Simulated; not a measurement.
Crystal: I.

```xyz
1
Lattice="0.0000 2.3656 3.9098 2.1922 0.0000 3.9098 2.1922 2.3656 0.0000" Properties=species:S:1:pos:R:3 pbc="T T T"
I     0.0000    0.0000    0.0000
```

| Property | Result |
| --- | --- |
| Program | unnamed code |
| Task | relaxation of cell and atoms |
| Functional | RPBE |
| Dispersion | D3(BJ) |
| Potentials or basis | built-in PAW |
| Cutoff | 420 eV (not typed: the program's choice for these potentials) |
| k mesh | 9 × 9 × 9 |
| Occupations | fermi-dirac, width 0.05 eV |
| Spin | no spin polarisation |

At the start: volume 40.55 Å³/atom.

How do energy, volume and symmetry change on relaxing?

It ends after 13 steps and the volume is 26.14 Å³/atom (-35.5 %); space group Fmmm (No. 69, to 0.05 Å).

Step by step:
```
step  energy change (eV)  largest force (eV/Å)  volume (Å³)
   1              0.0000                0.0000        40.55
   2             -0.1378                0.0000        35.45
   3             -0.1861                0.0000        32.65
   4             -0.2370                0.0000        30.94
   5             -0.2846                0.0000        29.04
   6             -0.3154                0.0000        26.98
   7             -0.3255                0.0000        26.12
   8             -0.3308                0.0000        25.80
   9             -0.3318                0.0000        26.19
  10             -0.3321                0.0000        26.15
  11             -0.3322                0.0000        26.15
  12             -0.3322                0.0000        26.14
  13             -0.3313                0.0000        26.14
```

Final structure:
```yaml
crystal:
  lattice:
    - [0.00000, 2.15890, 2.88910]
    - [2.09543, 0.00000, 2.88910]
    - [2.09543, 2.15890, 0.00000]
  atoms:
    - { symbol: I, position: [0.00000, 0.00000, 0.00000] }
```

Caveat: the volume moved by over 15 %; the plane-wave basis is chosen anew once the cell has moved, so the energies of steps on either side of that aren't comparable; the PAW data sets come from PBE, with cores solved anew for the run's functional, which leaves a small shift of forces and pressure.

Timing: the RPBE+D3(BJ) cell relaxation behind this needed 17 s on 2 threads of Intel Xeon at 2.7 GHz, with a peak memory of 0.4 GiB. Command: `dft run input.yaml --threads 2 --pin off --max-ram 5632MiB --backend cpu --events-out ev --progress --plain --runs-dir out`. The host was shared, and the program was a development build.
